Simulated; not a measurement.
# Na2S (Fm-3m): a series of runs

The runs below take Na2S through single point, with HSE06 form with a typed share of exact exchange.

Program: an electronic-structure code. These are calculated values, not measurements. Logs are shortened: lines on timing, memory, paths and dates and some standing lists are left out, and cuts for length are marked.

## Step 1: The crystal as given

The structure is cubic, space group Fm-3m (No. 225). Conventional cell: a = 6.547 Å, b = 6.547 Å, c = 6.547 Å, α = 90.00°, β = 90.00°, γ = 90.00°. Around S (site symmetry m-3m) lie 8 Na at 2.83 Å. Na (site symmetry -43m) has 4 S at 2.83 Å as nearest neighbours.

## Step 2: Single point, HSE06 form with a typed share of exact exchange

input

```
crystal:
  lattice:
    - [0.0, 3.2735, 3.2735]
    - [3.2735, 0.0, 3.2735]
    - [3.2735, 3.2735, 0.0]
  atoms:
    - { symbol: S, position: [0.0, 0.0, 0.0] }
    - { symbol: Na, position: [0.75, 0.75, 0.75] }
    - { symbol: Na, position: [0.25, 0.25, 0.25] }
hamiltonian:
  xc: { exchange: pbe, correlation: pbe, exx: { coeff: 0.05, omega: 0.2 } }
  pseudopotentials: { kind: paw }
kpoints:
  mp_grid: { grid: [4, 4, 4] }
scf:
  occupations: { method: fermi_dirac, width: 0.05 }
output:
  forces: true
  stress: true
  eigenvalues: true
```

Potentials or basis: built-in PAW.

The program printed:

```text
Warning: output.stress: scf.convergence.dr2_threshold = 1e-7 eV (the SCF's general default) is looser than the 3e-10 eV advised for a printed stress (1e-10 eV for each atom of the cell: 3). What an SCF threshold leaves in a stress goes as its square root, and in the free energy as the threshold itself, and one threshold admits the most on a small cell: of the crystals measured, under no hybrid functional and no lock of the moments, on runs that ended without the residual-converged pass, on stresses that held no estimate of that error, the worst erred by over 100 MPa in a component at 1e-7 eV an atom and by under 5 at 1e-10. Set scf.convergence.dr2_threshold to 3e-10 eV or tighter. The threshold is an SCF's pass mark: one that does not reach it within its budget of iterations ends unconverged, or closes short of it on a stop that the run arms, and scf.convergence.dr2_threshold's page says what that costs each kind of run
Warning: output.stress: scf.exx.energy_threshold = 1e-6 eV is looser than the 3e-8 eV advised for a stress under a hybrid functional (1e-8 eV for each atom of the cell: 3). Every SCF of the exchange loop can meet its threshold on dr2 while the loop round them stops early: no threshold on dr2 bounds what that leaves in the stress. Set scf.exx.energy_threshold to 3e-8 eV or tighter. The threshold is the loop's pass mark: a loop that does not reach it within its budget of cycles ends unconverged, and scf.exx.energy_threshold's page has the law
GPUs: using 1 of 1 available (devices: 1).
Engine: dft, x86_64-unknown-linux-gnu
Pseudopotentials: kind: paw
Pseudopotential: S, paw, valence charge 6, recommended cutoff 420 eV (normal), S.paw
Pseudopotential: Na, paw, valence charge 9, recommended cutoff 420 eV (normal), Na.paw
Functional definition: unnamed
  parameter a_1 = 0.05
  parameter omega_1 = 0.2/angstrom
  exchange = pbe_x + (-a_1)*pbe_x_sr(omega_1) + a_1*exact_x_sr(omega_1)
  correlation = pbe_c
device memory: the entry about to start is reckoned to put 0.7 GiB on a device that reports 31.0 GiB free (of which the cap on the GPU budget leaves the run 18.0 GiB)
GPU FFT provider: cuFFT
GPU libraries: cuBLAS 13.8.2, cuFFT 12.4.0, cuSOLVER 12.3.4
Crystal: 3 atoms, lattice volume = 70.156 Å³
Basis set: ecut = 420 eV, 1363 PW (Γ), exchange–correlation on 64×64×64 points (8 copies of the dense FFT grid, shifted against one another)
Bands: 16, of which v1, the nominal top of the filled ones, is band 12 counted from 1 (11 counted from 0)
Symmetry: 48 space group operations
Space group: Fm-3m (ITA 225), of the structure as read, at distance tolerance 4.1e-5 Å
k-points: 8 of 64
Non-local potential: S, projectors of the file, l = 0: 2, l = 1: 2, l = 2: 2
Non-local potential: Na, projectors of the file, l = 0: 3, l = 1: 2, l = 2: 1
PAW form: soft (Blöchl's): semilocal exchange-correlation on the pseudo side does not see the compensation charge
PAW frozen core: S, regenerated for the run's functional, and the local potential with it (the file was generated under x = pbe(κ = 0.804, μ = 0.2195149727645171), c = pbe(β = 0.06672455060314922))
PAW frozen core: Na, regenerated for the run's functional, and the local potential with it (the file was generated under x = pbe(κ = 0.804, μ = 0.2195149727645171), c = pbe(β = 0.06672455060314922))
PAW one-centre angular grid: S, 110 points (default); XC on 64 Gauss nodes
PAW one-centre angular grid: Na, 110 points (default); XC on 96 Gauss nodes
Initial density: superposition of atomic densities (neutral atoms: chi_scale 0, normalization atom), corrected by the library's trained network
Initial wavefunctions: pseudopotential atomic-orbital guess
GPU buffer pool allocated for 32768 grid points (all kernels)
GPU transforms: local potential and band sums: pruned to the plane-wave sphere, on 30×32×32
Functional: x = pbe(κ = 0.804, μ = 0.2195149727645171), c = pbe(β = 0.06672455060314922), warm-up for x = pbe(κ = 0.804, μ = 0.2195149727645171) + 0.05 (exact − pbe) at short range (hse, ω = 0.2 Å⁻¹), c = pbe(β = 0.06672455060314922)
SCF iter   1: F=—  HF=-3878.138271 eV  |F-HF|=—  |Δ(HF+E_count)|=         —  Δρ=7.65e-4  dr2=9.60e-4  ethr=1.77e-3  ⟨swp⟩=10.8  Hψ=566  notcnv=0
preconditioner: auto → none  [insulator: Δε(μ)=2.462 eV  Ē_g=9.537 eV  σ=0.050 eV  W_gap=1.00  n_scr=14 (ndim 8)  ℏωp=12.5 eV  f_vac=0.119  D(μ)=0.00/eV (n_scr^D=0)]
iter 2 solved again at ethr=2.15e-7 eV; its pass at ethr=4.00e-6 eV (dr2=5.16e-5 eV) is discarded
SCF iter   2: F=-3878.138290 eV  HF=-3878.138314 eV  |F-HF|=2.32e-5  |Δ(HF+E_count)|=   4.21e-5  Δρ=2.53e-4  dr2=5.26e-5  ethr=2.15e-7  ⟨swp⟩=2.4  Hψ=596  notcnv=0
SCF 1 stopped early in 2 iterations: F = -3878.138290 eV  dr2 = 5.26e-5
device memory: the entry about to start is reckoned to put 1.3 GiB on a device that reports 30.9 GiB free (of which the cap on the GPU budget leaves the run 18.0 GiB)
GPU FFT provider: cuFFT
GPU libraries: cuBLAS 13.8.2, cuFFT 12.4.0, cuSOLVER 12.3.4
Initial density: handed on by an earlier stage of this run
Initial wavefunctions: those handed on with the density
GPU buffer pool allocated for 32768 grid points (all kernels)
GPU transforms: local potential and band sums: pruned to the plane-wave sphere, on 30×32×32
Functional: x = pbe(κ = 0.804, μ = 0.2195149727645171) + 0.05 (exact − pbe) at short range (hse, ω = 0.2 Å⁻¹), c = pbe(β = 0.06672455060314922)
Exchange kernel: α = 0.0500, screened, ω = 0.2000 Å⁻¹, Wigner–Seitz truncation, v(0) = 1121.5682 eV·Å³, q-mesh 4×4×4, nearest image of the exchange supercell L = 18.52 Å, pair-density grid 18×18×18, without the augmentation charges, whose exchange is taken in its separable form by FFT convolution over the k-point mesh (sized by the pseudopotential files, 27×27×27 at the most), smooth part of the exact exchange by density-matrix convolution in up to 1.30 GiB of GPU memory as planned if the GPU has room (build and FFT work areas not counted)
Frozen-core exchange: fock
SCF iter   1: F=—  HF=-3878.331685 eV  |F-HF|=—  |Δ(HF+E_count)|=         —  Δρ=1.12e-3  dr2=6.04e-4  ethr=2.19e-6  ⟨swp⟩=4.9  Hψ=486  notcnv=0
preconditioner: auto → none  [insulator: Δε(μ)=2.680 eV  Ē_g=9.847 eV  σ=0.050 eV  W_gap=1.00  n_scr=14 (ndim 8)  ℏωp=12.5 eV  f_vac=0.119  D(μ)=0.00/eV (n_scr^D=0)]
SCF iter   2: F=—  HF=-3878.331414 eV  |F-HF|=—  |Δ(HF+E_count)|=   2.70e-4  Δρ=2.63e-4  dr2=3.00e-5  ethr=2.19e-6  ⟨swp⟩=3.0  Hψ=308  notcnv=0
SCF iter   3: F=—  HF=-3878.331444 eV  |F-HF|=—  |Δ(HF+E_count)|=   2.92e-5  Δρ=9.85e-5  dr2=5.72e-6  ethr=1.22e-7  ⟨swp⟩=2.8  Hψ=233  notcnv=0
SCF iter   4: F=—  HF=-3878.331444 eV  |F-HF|=—  |Δ(HF+E_count)|=   1.27e-7  Δρ=3.49e-5  dr2=5.85e-7  ethr=2.38e-8  ⟨swp⟩=2.9  Hψ=235  notcnv=0
SCF iter   5: F=-3878.331444 eV  HF=-3878.331444 eV  |F-HF|=2.82e-10  |Δ(HF+E_count)|=   2.54e-7  Δρ=3.40e-6  dr2=2.42e-8  ethr=2.38e-9  ⟨swp⟩=3.9  Hψ=327  notcnv=0
SCF 2 converged in 5 iterations: F = -3878.331444 eV  dr2 = 2.42e-8
hybrid outer 1: dexx = +2.943e-5 eV, tail = 4.30e-8 eV
GPU FFT provider: cuFFT
GPU libraries: cuBLAS 13.8.2, cuFFT 12.4.0, cuSOLVER 12.3.4
GPU buffer pool allocated for 32768 grid points (all kernels)
GPU transforms: local potential and band sums: pruned to the plane-wave sphere, on 30×32×32
Exchange kernel: α = 0.0500, screened, ω = 0.2000 Å⁻¹, Wigner–Seitz truncation, v(0) = 1121.5682 eV·Å³, q-mesh 4×4×4, nearest image of the exchange supercell L = 18.52 Å, pair-density grid 18×18×18, without the augmentation charges, whose exchange is taken in its separable form by FFT convolution over the k-point mesh (sized by the pseudopotential files, 27×27×27 at the most), smooth part of the exact exchange by density-matrix convolution in up to 1.30 GiB of GPU memory as planned if the GPU has room (build and FFT work areas not counted)
Frozen-core exchange: fock
SCF iter   1: F=—  HF=-3878.331443 eV  |F-HF|=—  |Δ(HF+E_count)|=         —  Δρ=6.21e-6  dr2=2.77e-8  ethr=8.95e-10  ⟨swp⟩=5.9  Hψ=350  notcnv=0
preconditioner: auto → none  [insulator: Δε(μ)=2.673 eV  Ē_g=9.840 eV  σ=0.050 eV  W_gap=1.00  n_scr=14 (ndim 8)  ℏωp=12.5 eV  f_vac=0.119  D(μ)=0.00/eV (n_scr^D=0)]
SCF iter   2: F=-3878.331443 eV  HF=-3878.331443 eV  |F-HF|=5.69e-10  |Δ(HF+E_count)|=   3.33e-9  Δρ=1.65e-6  dr2=2.17e-9  ethr=1.15e-10  ⟨swp⟩=3.0  Hψ=298  notcnv=0
SCF 3 converged in 2 iterations: F = -3878.331443 eV  dr2 = 2.17e-9
  Residual-converged pass: ⟨swp⟩=2.9  Hψ=243  notcnv=0  max |occ|·‖R‖ = 2.4e-6 eV (tolerance 2.4e-6 eV)  dr2=2.16e-9  dr2_onsite=4.48e-11  max |Δocc| = 3.2e-21
hybrid outer 2: dexx = +1.056e-10 eV, tail = 4.43e-9 eV, Δε = 2.24e-4 eV (about 1.28e-4 eV left of the loop's levels)
hybrid SCF converged: 2 outer / 7 inner (+2 warm-up), last move |dexx| = 1.06e-10 eV, tail = 4.43e-9 eV
Stability not checked: this state was not tested for a lower state beside it, because the functional holds exact exchange (a hybrid, or Hartree-Fock), whose exchange loop this test does not read (fock_operator; see scf.lower_state_search)
Free energy (F): -3878.331443 eV
Frozen-core exchange: fock
Harris-Foulkes:  -3878.331443 eV  (|F-HF|=5.69e-10)
Internal energy: -3878.331443 eV  (E = F + TS)
E sigma→0 (E₀):  -3878.331443 eV
Fermi energy:    3.267643 eV
--- Per-component energies (eV) ---
  E_band       = -455.830039
  E_kinetic    = 349.695314
  E_local      = -2823.983895  (includes V_loc(G=0)·N_el)
  E_nonlocal   = 258.729728
  E_hartree    = 1023.355123
  E_xc         = -169.517796
  E_vxc        = -181.836926  (∫ρ·V_xc dr)
  E_exx        = -19.487655  (= α·E_x^exact, valence–valence)
  E_paw        = -1114.137196  (= ΣΔE_a)
  E_vpaw       = -66.169451  (= ΣTr[D̂ρ^β])
  E_aug_tail   = -0.000056  (compensation charges beyond the density's cutoff)
  E_ewald      = -1382.952759
  E_core_change = -0.032251  (= ΣΔE_core)
  E_smearing   = -0.000000  (= −TS)
  E_closure    = 0.000000  (closes the sum)
  Σ components = -3878.331443   (vs F -3878.331443, Δ=-4.55e-13)
--- Forces (eV/Å), atoms counted from 1 ---
  atom   1  S     -0.00000000     0.00000000     0.00000000
  atom   2  Na    -0.00000000     0.00000000    -0.00000000
  atom   3  Na     0.00000000    -0.00000000    -0.00000000
  max |Σ_I F_I| component: 1.39e-17 eV/Å
--- Stress (GPa, compression-positive) ---
        0.159111      -0.000000       0.000000
       -0.000000       0.159111       0.000000
        0.000000      -0.000000       0.159111
  P = ⅓ Tr σ = 0.1591 GPa (1.591 kbar)
--- Band table (eV; the first three rows and the last of 8) ---
  k-point 0: bands = ["-49.2364", "-49.2249", "-20.8309", "-20.8309", "-20.8309", "-20.7785", "-20.7785", "-20.7785", "-8.4680", "1.8783", "1.8783", "1.8783", "4.5509", "9.8276", "9.8276", "9.8276"]
  k-point 1: bands = ["-49.2347", "-49.2266", "-20.8259", "-20.8237", "-20.8237", "-20.7896", "-20.7866", "-20.7866", "-8.3477", "0.8723", "1.8085", "1.8085", "5.9104", "9.1416", "9.7447", "9.7447"]
  k-point 2: bands = ["-49.2306", "-49.2306", "-20.8134", "-20.8082", "-20.8065", "-20.8065", "-20.8048", "-20.8048", "-8.2216", "0.2175", "1.7428", "1.7428", "6.8737", "8.5409", "9.2320", "9.2320"]
  k-point 7: bands = ["-49.2306", "-49.2306", "-20.8518", "-20.8467", "-20.8068", "-20.8068", "-20.7686", "-20.7679", "-8.1433", "0.8491", "0.8491", "1.2906", "6.8793", "9.3233", "9.3233", "9.3740"]
```

It took 8.4 s on 1 × NVIDIA H100 80GB HBM3 with 2 threads of AMD EPYC 7R13 (Zen 3), shared host; peak memory 1.5 GiB.

What came out:

- Free energy: -3878.3314 eV
- Pressure: 0.2 GPa
- Band gap on the k mesh: 2.67 eV, direct

Caveat: the PAW data sets come from PBE, with cores solved anew for the run's functional, which leaves a small shift of forces and pressure; the thresholds are loose for stress.

## Step 3: Single point, HSE06 form with a typed share of exact exchange

input: that of step 2 with these lines changed.

```diff
@@ -10,3 +10,3 @@
 hamiltonian:
-  xc: { exchange: pbe, correlation: pbe, exx: { coeff: 0.05, omega: 0.2 } }
+  xc: { exchange: pbe, correlation: pbe, exx: { coeff: 0.1, omega: 0.2 } }
   pseudopotentials: { kind: paw }
```

Potentials or basis: built-in PAW.

Run time: 8.2 s. Hardware: 1 × NVIDIA H100 80GB HBM3 with 2 threads of AMD EPYC 7R13 (Zen 3), shared host; peak memory 1.5 GiB.

Results (log left out):

- Free energy: -3878.5278 eV
- Pressure: 0.0 GPa
- Band gap on the k mesh: 2.87 eV, direct

Levels at points of the mesh, in eV from the valence-band top:
| k point | band 10 | band 11 | band 12 | band 13 | band 14 | band 15 |
| --- | --- | --- | --- | --- | --- | --- |
| (0.00, 0.00, 0.00) | 0.00 | 0.00 | 0.00 | 2.87 | 8.19 | 8.19 |
| (0.00, 0.00, -0.50) | -1.68 | -0.14 | -0.14 | 5.22 | 6.89 | 7.58 |
| (0.00, -0.50, -0.50) | -1.51 | -0.48 | -0.48 | 4.22 | 6.45 | 8.98 |

Caveat: the PAW data sets come from PBE, with cores solved anew for the run's functional, which leaves a small shift of forces and pressure; the thresholds are loose for stress.

[end of part 1 of 2]
